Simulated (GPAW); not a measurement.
# HfS2 (P-3m1) in GPAW: a series of runs

Aim: see how the results for HfS2 move with the level of theory and the settings. Levels: PBE, LDA, HSE06. Tasks: single point.

Everything below comes from runs of GPAW 26.7.0. Logs are shortened: lines on timing, memory, paths and dates and some standing lists are left out, and cuts for length are marked. The log counts tension as positive stress, the text compression.

**The experiment to reproduce.**

From “Stress-Tuned Optical Transitions in Layered 1T-MX2 (M=Hf, Zr, Sn; X=S, Se) Crystals”, 2022, pmc:9565717, for a bulk crystal of HfS2: band gap 1.96 eV (indirect).

The results are compared with them further down.

### 1 Starting point

The structure is trigonal, space group P-3m1 (No. 164). The conventional cell has a = 3.640 Å, b = 3.640 Å, c = 6.056 Å, α = 90.00°, β = 90.00°, γ = 120.00°. Hf (site symmetry -3m) has 6 S at 2.54 Å as nearest neighbours. S (site symmetry 3m) has 3 Hf at 2.54 Å as nearest neighbours.

The cell is a database's computed one.

### 2 Single point, PBE

Input file run.py:

```python
from ase import Atoms
from ase.dft.bandgap import bandgap
from ase.io import write
from ase.units import GPa
from gpaw import GPAW, PW

atoms = Atoms(['Hf', 'S', 'S'],
              cell=[[3.63966418, 0.0, 0.0],
                    [-1.81983209, 3.1520416411, 0.0],
                    [0.0, 0.0, 6.05556247]],
              scaled_positions=[[0.0, 0.0, 0.0],
                                [0.3333333333, 0.6666666667, 0.23604795],
                                [0.6666666667, 0.3333333333, 0.76395205]],
              pbc=True)

calc = GPAW(mode=PW(500),
            xc='PBE',
            kpts={'size': (7, 7, 4), 'gamma': True},
            occupations={'name': 'fermi-dirac', 'width': 0.05},
            nbands=24,
            maxiter=120,
            txt='gpaw.txt')
atoms.calc = calc
energy = atoms.get_potential_energy()
forces = atoms.get_forces()
stress = atoms.get_stress()
calc.write('gs.gpw')
write('result.traj', atoms)
print(f'Energy: {energy:.6f} eV')
print('Forces (eV/A):')
print(forces.round(4))
print('Stress (GPa):', (stress / GPa).round(3))
print('Fermi level:', round(calc.get_fermi_level(), 4), 'eV')
print(f'Gap: {bandgap(calc)[0]:.4f} eV, direct: {bandgap(calc, direct=True)[0]:.4f} eV')
```

Potentials or basis: GPAW PAW data sets (gpaw-data 1.2.1), pw.

Launch:

```sh
OMP_NUM_THREADS=1 python run.py
```

gpaw.txt:

```text
__  _  _
 | _ |_)|_||  |
 |__||  | ||/\| - 26.7.0

Input parameters:
  mode=PW(ecut=500.0),
  kpts=MonkhorstPack(size=(7, 7, 4), gamma=True),
  maxiter=120,
  nbands=24,
  occupations=Occupations(name='fermi-dirac', width=0.05),
  xc=XC(name='PBE')

Diagonalizing LCAO Hamiltonian
Converting LCAO to pw mode

            S

        S

       Hf

Atoms  # Å, Bohr magnetons
|   | symbol |         x |        y |        z |    initial magnetic moments |
|---|--------|-----------|----------|----------|-----------------------------|
| 0 |     Hf |  0.000000 | 0.000000 | 0.000000 | ( 0.0000,  0.0000,  0.0000) |
| 1 |      S | -0.000000 | 2.101361 | 1.429403 | ( 0.0000,  0.0000,  0.0000) |
| 2 |      S |  1.819832 | 1.050681 | 4.626159 | ( 0.0000,  0.0000,  0.0000) |

Unit cell  # Å
| periodic |         x |        y |        z |  lengths |     angles |
|----------|-----------|----------|----------|----------|------------|
|      yes |  3.639664 | 0.000000 | 0.000000 | 3.639664 |  90.000000 |
|      yes | -1.819832 | 3.152042 | 0.000000 | 3.639664 |  90.000000 |
|      yes |  0.000000 | 0.000000 | 6.055562 | 6.055562 | 120.000000 |

Number of symmetries: 12
Symmetry operations  # r_c * U_cc + t_c -> r_c
|    | kind |            matrix            |
|----|------|------------------------------|
|  0 |  σ   |  1, 1, 0,  0,-1, 0,  0, 0, 1 |
|  1 |  S6  |  1, 1, 0, -1, 0, 0,  0, 0,-1 |
|  2 |  E   |  1, 0, 0,  0, 1, 0,  0, 0, 1 |
|  3 |  C2  |  1, 0, 0, -1,-1, 0,  0, 0,-1 |
|  4 |  C2  |  0, 1, 0,  1, 0, 0,  0, 0,-1 |
|  5 |  C3  |  0, 1, 0, -1,-1, 0,  0, 0, 1 |
|  6 |  S6  |  0,-1, 0,  1, 1, 0,  0, 0,-1 |
|  7 |  σ   |  0,-1, 0, -1, 0, 0,  0, 0, 1 |
|  8 |  σ   | -1, 0, 0,  1, 1, 0,  0, 0, 1 |
|  9 |  i   | -1, 0, 0,  0,-1, 0,  0, 0,-1 |
| 10 |  C3  | -1,-1, 0,  1, 0, 0,  0, 0, 1 |
| 11 |  C2  | -1,-1, 0,  0, 1, 0,  0, 0,-1 |

BZ-sampling:
  Number of BZ points: 196
  Number of IBZ points: 28

  Monkhorst-Pack size: [7, 7, 4]
  Monkhorst-Pack shift: [0.0, 0.0, 0.125]

K-points  # in reciprocal-cell coordinates
|     |                                coordinates |     weight |
|-----|--------------------------------------------|------------|
|   0 | (  0.00000000,   0.00000000,   0.00000000) | 0.00510204 |
|   1 | (  0.00000000,   0.00000000,   0.25000000) | 0.01020408 |
|   2 | (  0.00000000,   0.00000000,   0.50000000) | 0.00510204 |
|   3 | (  0.14285714,   0.00000000,  -0.25000000) | 0.03061224 |
|   4 | (  0.14285714,   0.00000000,   0.00000000) | 0.03061224 |
|   5 | (  0.14285714,   0.00000000,   0.25000000) | 0.03061224 |
|   6 | (  0.14285714,   0.00000000,   0.50000000) | 0.03061224 |
|   7 | (  0.28571429,  -0.14285714,   0.00000000) | 0.03061224 |
|   8 | (  0.28571429,  -0.14285714,   0.25000000) | 0.06122449 |
|   9 | (  0.28571429,  -0.14285714,   0.50000000) | 0.03061224 |
| ... |                                            |            |
|  27 | (  0.42857143,   0.42857143,   0.50000000) | 0.03061224 |

Plane wave coefficients: 1798
Cutoff: 500.0 eV

Spin-components: 1 (collinear spins)
Bands:           24
Projectors:      16
Spin-degeneracy: 2
Datatype:        complex128

Parallelization:
  kpt:    1
  domain: 1
  band:   1

Density:
  Valence electrons: 24.0
  Components: 1
  Grid points: [20 20 32]
  Charge: 0.0  # |e|

Potential:
  Grid points: [20 20 32]

species:
  Hf:
    name:    Hafnium
    Z:       72.0
    valence: 12
    core:    60
    charge:  0.0  # [|e|]
    compensation charges:
      type: gauss
      rc: 0.41  # [Å]
      lmax: 2
    cutoffs:
      filter: 2.36  # [Å]
      core: 4.02  # [Å]
    projectors
    | kind |    occ | energy [eV] | rcut [Å] |
    |------|--------|-------------|----------|
    |   5s |  2.000 |     -66.831 |    1.397 |
    |   6s |  2.000 |      -5.097 |    1.397 |
    |   5p |  6.000 |     -35.599 |    1.307 |
    |   6p |  0.000 |      -1.401 |    1.307 |
    |   5d |  2.000 |      -2.699 |    1.334 |
    |    d |        |      24.513 |    1.334 |

    Using partial waves for Hf as LCAO basis

  S:
    name:    Sulfur
    Z:       16.0
    valence: 6
    core:    10
    charge:  0.0  # [|e|]
    compensation charges:
      type: gauss
      rc: 0.24  # [Å]
      lmax: 2
    cutoffs:
      filter: 1.77  # [Å]
      core: 1.66  # [Å]
    projectors
    | kind |    occ | energy [eV] | rcut [Å] |
    |------|--------|-------------|----------|
    |   3s |  2.000 |     -17.254 |    0.974 |
    |   3p |  4.000 |      -7.008 |    0.979 |
    |    s |        |       9.957 |    0.974 |
    |    p |        |      20.203 |    0.979 |
    |    d |        |       0.000 |    0.900 |

    Using partial waves for S as LCAO basis

Reference energy: -431601.355070  # eV

eigensolver:
  PPCG
  Converge bands: occupied
  niter=2

density mixing:
  MSR1-Mixer
  Pratt-step length: 0.05
  Maximum mixing coefficient: 0.75
  Old densities: 10
  SVD Regularization: 0.005
  Good broyden scale: 1.0
  Trust region scale: 1.0
  Backstep threshold: 4.0
  History deletion threshold: 6.0
  Fourier metric: weight=20.0, sigma=0.015

occupation numbers:
  Fermi-Dirac:
    width: 0.0500  # eV

poisson solver:
  ecut: 4000.0  # eV

xc functional:
  name: PBE with 2 nearest neighbor stencil

convergence criteria:
- Maximum [total energy] change in last 3 cyles: 0.0005 eV / valence electron
- Maximum integral of absolute [dens]ity change: 0.0001 electrons / valence electron
- Maximum integral of absolute [eigenst]ate change: 4e-08 eV^2 / valence electron
maximum number of iterations: 120

SCF iterations
|iter     | |      energy | eigst |  dens |
|---------|-|-------------|-------|-------|
|iter:   1| |  -21.233098 | -0.06 |       |
|iter:   2| |  -21.045132 | -1.89 | -1.01 |
|iter:   3| |  -20.418711 | -1.32 | -1.06 |
|iter:   4| |  -20.417780 | -2.53 | -1.58 |
|iter:   5| |  -20.414457c| -3.32 | -1.83 |
|iter:   6| |  -20.414002c| -3.69 | -2.08 |
|iter:   7| |  -20.414013c| -5.49 | -3.31 |
|iter:   8| |  -20.414015c| -6.80 | -3.72 |
|iter:   9| |  -20.414015c| -7.98c| -4.63c|

Converged in 9 steps
Energy contributions relative to reference atoms: (reference = -431601.355070)

Energy contributions:
  Kinetic:          22.232001
  Coulomb:         -24.565545
  Zero:             -0.269987
  External:          0.000000
  Xc:              -17.810484
  Entropy:          -0.000001
  Spinorbit:         0.000000
  ----------------------------
  Free energy:     -20.414015
  Extrapolated:    -20.414015

dipole moment: (-6.613666, -11.455206, -22.007233)  # |e|*Ang

Fermi level: 5.425
Eigenvalues  # (at kpt = [0.000, 0.000, 0.000])
| band index |      eig [eV] | occ [0-2] |
|------------|---------------|-----------|
|          0 |       -57.055 |     2.000 |
|        ... |               |           |
|          4 |        -8.170 |     2.000 |
|          5 |        -6.526 |     2.000 |
|          6 |         0.288 |     2.000 |
|          7 |         2.074 |     2.000 |
|          8 |         2.074 |     2.000 |
|          9 |         4.755 |     2.000 |
[... 8 lines left out ...]
|         18 |        10.717 |     0.000 |
|         19 |        14.417 |     0.000 |
|        ... |               |           |
|         23 |        18.950 |     0.000 |

Gap: 1.240 eV
Transition (v -> c):
  (s=0, k=4, n=11, [0.14, 0.00, 0.00]) -> (s=0, k=21, n=12, [0.43, 0.00, 0.50])
Direct/indirect transitions are different
Direct gap: 1.923 eV
Transition at: (s=0, k=10, n=11, [0.29, 0.00, -0.25])

Forces  # eV/Ang
|        x |       y |        z |
|----------|---------|----------|
|  0.00000 | 0.00000 |  0.00000 |  # Hf   0
|  0.00000 | 0.00000 |  0.24171 |  # S    1
| -0.00000 | 0.00000 | -0.24171 |  # S    2

Stress tensor  # eV/Ang^3
|         x |         y |         z |
|-----------|-----------|-----------|
| -0.010917 |  0.000000 |  0.000000 |
|  0.000000 | -0.010917 | -0.000000 |
|  0.000000 | -0.000000 | -0.015731 |

# Writing to gs.gpw (mode='')
```

It took 11 s on 1 thread of INTEL XEON PLATINUM 8581C at 2.10GHz (Emerald Rapids), shared host; peak memory 0.17 GiB.

What came out:

| Property | Result |
| --- | --- |
| Free energy | -20.4140 eV |
| Pressure | 2.0 GPa |
| Largest force | 0.242 eV/Å |
| Band gap on the k mesh | 1.24 eV, indirect (least direct gap 1.92 eV) |

Forces in eV/Å, atoms in the order of the input:
```
Hf   0.000  0.000  0.000
S    0.000  0.000  0.242
S    0.000  0.000 -0.242
```

Caveat: the cutoff is short for stress and forces, so pressures can be off by a GPa or more; spin-orbit coupling is left out, which moves the levels of the heavy elements; an odd mesh through Γ misses points on the zone boundary, where band edges often lie; this functional lacks dispersion, which binds the layers, so the pressure and a relaxed spacing across them are unreliable.

### 3 Single point, LDA

Input file run.py:

```python
from ase.dft.bandgap import bandgap
from ase.io import read, write
from ase.units import GPa
from gpaw import GPAW, PW

atoms = read('POSCAR')

calc = GPAW(mode=PW(500),
            xc='LDA',
            kpts={'size': (7, 7, 4), 'gamma': True},
            occupations={'name': 'fermi-dirac', 'width': 0.05},
            nbands=24,
            maxiter=120,
            txt='gpaw.txt')
atoms.calc = calc
energy = atoms.get_potential_energy()
forces = atoms.get_forces()
stress = atoms.get_stress()
calc.write('gs.gpw')
write('result.traj', atoms)
print(f'Energy: {energy:.6f} eV')
print('Forces (eV/A):')
print(forces.round(4))
print('Stress (GPa):', (stress / GPa).round(3))
print('Fermi level:', round(calc.get_fermi_level(), 4), 'eV')
print(f'Gap: {bandgap(calc)[0]:.4f} eV, direct: {bandgap(calc, direct=True)[0]:.4f} eV')
```

Input file POSCAR:

```
HfS2
1.0
    3.6396641800      0.0000000000      0.0000000000
   -1.8198320900      3.1520416411      0.0000000000
    0.0000000000      0.0000000000      6.0555624700
Hf S
1 2
Direct
    0.0000000000      0.0000000000      0.0000000000
    0.3333333333      0.6666666667      0.2360479500
    0.6666666667      0.3333333333      0.7639520500
```

Potentials or basis: the program's PAW data sets (release 1.2.1) made for this functional, pw.

Launch:

```sh
OMP_NUM_THREADS=1 python run.py
```

Wall time 12 s (1 thread of INTEL XEON PLATINUM 8581C at 2.10GHz (Emerald Rapids), shared host); peak memory 0.17 GiB.

Results (log left out):

| Quantity | Value |
| --- | --- |
| Free energy | -22.3968 eV |
| Pressure | -3.9 GPa |
| Largest force | 0.208 eV/Å |
| Band gap on the k mesh | 1.08 eV, indirect (least direct gap 1.76 eV) |

Forces on the atoms (eV/Å):
```
Hf   0.000  0.000  0.000
S    0.000  0.000 -0.208
S    0.000  0.000  0.208
```

Stress tensor (GPa, compression positive):
```
-4.47  0.00  0.00
 0.00 -4.47  0.00
 0.00  0.00 -2.82
```

Levels at points of the mesh, in eV from the valence-band top:
| k point | band 9 | band 10 | band 11 | band 12 | band 13 | band 14 | band 15 | band 16 |
| --- | --- | --- | --- | --- | --- | --- | --- | --- |
| (0.00, 0.00, 0.00) | -2.77 | -0.06 | -0.02 | -0.02 | 1.87 | 1.87 | 2.53 | 5.23 |
| (0.00, 0.00, 0.50) | -2.74 | -1.68 | -0.11 | -0.11 | 1.84 | 1.84 | 2.80 | 5.82 |

Caveat: the cutoff is short for stress and forces, so pressures can be off by a GPa or more; spin-orbit coupling is left out, which moves the levels of the heavy elements; an odd mesh through Γ misses points on the zone boundary, where band edges often lie.

### 4 Single point, HSE06

Input file run.py:

```python
from ase import Atoms
from ase.dft.bandgap import bandgap
from ase.io import write
from ase.parallel import parprint
from gpaw import GPAW, PW

atoms = Atoms(['Hf', 'S', 'S'],
              cell=[[3.63966418, 0.0, 0.0],
                    [-1.81983209, 3.1520416411, 0.0],
                    [0.0, 0.0, 6.05556247]],
              scaled_positions=[[0.0, 0.0, 0.0],
                                [0.3333333333, 0.6666666667, 0.23604795],
                                [0.6666666667, 0.3333333333, 0.76395205]],
              pbc=True)

calc = GPAW(mode=PW(450),
            xc='HSE06',
            kpts={'size': (6, 6, 4), 'gamma': True},
            occupations={'name': 'fermi-dirac', 'width': 0.05},
            nbands=19,
            convergence={'density': 1e-05, 'energy': 1e-05},
            maxiter=60,
            txt='gpaw.txt')
atoms.calc = calc
energy = atoms.get_potential_energy()
forces = atoms.get_forces()
calc.write('gs.gpw')
write('result.traj', atoms)
parprint(f'Energy: {energy:.6f} eV')
parprint('Forces (eV/A):')
parprint(forces.round(4))
parprint('Fermi level:', round(calc.get_fermi_level(), 4), 'eV')
parprint(f'Gap: {bandgap(calc)[0]:.4f} eV, direct: {bandgap(calc, direct=True)[0]:.4f} eV')
```

Potentials or basis: GPAW PAW data sets (gpaw-data 1.2.1), pw.

Launch:

```sh
OMP_NUM_THREADS=1 mpirun -n 8 gpaw python run.py
```

It took 44 min on 8 MPI ranks of AMD EPYC 7R43 (Zen 3), shared host; peak memory 0.23 GiB.

It converged, with:

```yaml
Free_energy: -48.1108 eV
Largest_force: 0.054 eV/Å
Band_gap_on_the_k_mesh: 2.03 eV, indirect (least direct gap 2.87 eV)
```

Forces on the atoms (eV/Å):
```
Hf   0.000  0.000  0.000
S    0.000  0.000  0.054
S    0.000  0.000 -0.054
```

Levels at points of the mesh, in eV from the valence-band top:
```
           k point  band 8  band 9  band 10  band 11  band 12  band 13  band 14  band 15
(0.00, 0.00, 0.00)   -3.00   -3.00    -0.03     0.00     0.00     2.96     2.96     3.72
(0.00, 0.00, 0.50)   -2.98   -2.98    -1.70    -0.09    -0.09     2.93     2.93     4.00
(0.50, 0.50, 0.00)   -3.16   -2.67    -2.54    -1.90    -1.36     2.17     5.18     5.18
(0.50, 0.50, 0.50)   -3.66   -2.79    -2.45    -1.17    -0.98     2.03     5.16     5.24
```

Caveat: exact exchange converges slowly with the k mesh, and this mesh is small; the PAW data sets were made with another functional, which shifts forces and pressure a little; spin-orbit coupling is left out, which moves the levels of the heavy elements; this functional lacks dispersion, which binds the layers, so the pressure and a relaxed spacing across them are unreliable.

### 5 Overview

| level | potentials or basis | k mesh | cutoff (eV) | maxiter | convergence | ranks | gap on the mesh (eV) | pressure (GPa) | largest force (eV/Å) |
| --- | --- | --- | --- | --- | --- | --- | --- | --- | --- |
| PBE | GPAW PAW data sets (gpaw-data 1.2.1), pw | 7 × 7 × 4 | 500 | 120 | default | - | 1.24 | 2.0 | 0.24 |
| LDA | the program's PAW data sets (release 1.2.1) made for this functional, pw | 7 × 7 × 4 | 500 | 120 | default | - | 1.08 | -3.9 | 0.21 |
| HSE06 | GPAW PAW data sets (gpaw-data 1.2.1), pw | 6 × 6 × 4 | 450 | 60 | - | 8 | 2.03 | - | 0.05 |

Alike in all rows: task single point; no spin polarisation; cell as given; smearing fermi-dirac 0.05 eV.

Caveats: spin-orbit coupling is left out, which moves the levels of the heavy elements; the cutoff is short for stress and forces, so pressures can be off by a GPa or more (some runs); an odd mesh through Γ misses points on the zone boundary, where band edges often lie (some runs); this functional lacks dispersion, which binds the layers, so the pressure and a relaxed spacing across them are unreliable (some runs); exact exchange converges slowly with the k mesh, and this mesh is small (some runs); the PAW data sets were made with another functional, which shifts forces and pressure a little (some runs).

Total energies depend on the potentials used, so only differences within one code and one set of settings carry meaning.

### 6 Comparison with measurements

Step 2. The gap isn't set beside the measured one, since this odd mesh misses points on the zone boundary.

Step 3. The gap isn't set beside the measured one, since this odd mesh misses points on the zone boundary.

Step 4. A measured gap of HfS2 is 1.96 eV (indirect; quoted in “Stress-Tuned Optical Transitions in Layered 1T-MX2 (M=Hf, Zr, Sn; X=S, Se) Crystals”, 2022, pmc:9565717); the calculated 2.03 eV misses it by +0.07 eV. Spin-orbit coupling on Hf is left out. The value is that of HSE06 on a finite k mesh, which can miss the band edges, without temperature or zero-point motion. The cell is a database's relaxed one, not the measured one, which moves gaps too.
